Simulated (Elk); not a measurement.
## A series in radius times cutoff on ZrC

All results are calculated (Elk 11.2.3 patched). All-electron APW+lo DFT of a crystal at fixed atoms; convergence with one numerical setting: free energy less that at the reference value of the setting, and other results at the setting.

Structure of every row (space group Fm-3m, No. 225):
```
cell vectors (Å)
   0.0000     2.3502     2.3502
   2.3502     0.0000     2.3502
   2.3502     2.3502     0.0000
atoms (fractions of the cell vectors)
Zr  0.50000  0.50000  0.50000
C   0.00000  0.00000  0.00000
```

Settings of every row: method all-electron APW+lo; functional PBE; relativity scalar; k mesh 11x11x11; filling fermi-dirac; smearing width 0.0272 eV; density cutoff 16 1/bohr; wave l max 10; potential l max 7; inner l max 3; radial mesh scale 2; empty states per atom 8; radial step 4; loop limit 120; potential tolerance 1e-06 hartree; point nuclei yes; added local orbitals none; energy tolerance 1e-05 hartree; reference radius times cutoff 9.

Atom:
| element | start moment (sign of the seed field) | sphere radius (Å) |
| --- | --- | --- |
| Zr | 0 | 1.2753 |
| C | 0 | 0.8837 |

Limits: convergence sweep.

| row | radius times cutoff | energy less reference (meV/atom) |
| --- | --- | --- |
| 1 | 4.5 | 1713 |
| 2 | 5 | ? |
| 3 | 5.5 | 453 |
| 4 | 7.5 | 16 |
| 5 | 8 | 6 |
| 6 | 9 | 0 |

Question: what energy less reference should row 2 give?

Worked fit of energy less reference. Measure energy less reference from the row at the highest cutoff, 0 meV/atom, and take the logarithm of what remains: 4.5 → 7.45, 5.5 → 6.12, 7.5 → 2.77, 8 → 1.79. A straight line through these is ln|rest| = 14.873 − 1.622 × cutoff, so the rest falls by a factor of e every 0.617 ; from 4 rows that is a rough guide, not a law, and the row at the highest cutoff isn't the limit itself. At 5  the line gives ln|rest| = 6.763, a rest of 865 meV/atom, and so 0 + 865 = 865 meV/atom.

The calculation gave 903 meV/atom. The fit lies 38 meV/atom (4.2 % of the value, 2.2 % of the column's range) below it; its largest miss of a shown row is 234 meV/atom.

Timing: 6 timed runs behind this (inputs of 2 atoms) took 18 to 58 s of wall time each (median 23 s), on one thread of Arm Neoverse N1 or Arm Neoverse V2 (where recorded). Launch command of the longest: `OMP_NUM_THREADS=1 elk`. Some hosts were shared with other jobs, which can slow a run.
